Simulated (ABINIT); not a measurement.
Li2O:

```
O Li
1.0
     0.00000    2.32685    2.32685
     2.32685    0.00000    2.32685
     2.32685    2.32685    0.00000
O Li
1 2
Direct
  0.00000 0.00000 0.00000
  0.25000 0.25000 0.25000
  0.75000 0.75000 0.75000
```

The cell comes from a database or a generator and needn't be the stable form of this composition.

Base run:

```yaml
Program: ABINIT 10.8.3 (patched build)
Functional: PBE0
Potentials_or_basis: SPMS NC PBE v1.0
Cutoff: 952 eV
k_mesh: 6 × 6 × 6
Occupations: fermi-dirac, width 0.05 eV
Spin: no spin polarisation
```

Its results: band gap on the k mesh 7.26 eV, indirect (least direct gap 7.51 eV).

**Question.** The run is repeated on the same cell with these changes: share of exact exchange from 0.25 to 0.35. What comes out?

**Answer.** Band gap on the k mesh 8.20 eV, indirect (least direct gap 8.48 eV).

Caveats: exact exchange is summed on a coarse mesh, which widens gaps by tenths of an eV.

A k mesh can miss the band edges.

Run times: of two timed runs behind this (PBE0 single point; inputs of 3 atoms), the shorter took 3.3 min of wall time and the longer 4.3 min, on 4 MPI ranks of Arm Neoverse V2. Launch command: `mpirun --bind-to none -np 4 abinit run.abi > log 2>&1`. The hosts were shared with other jobs, which can slow a run.
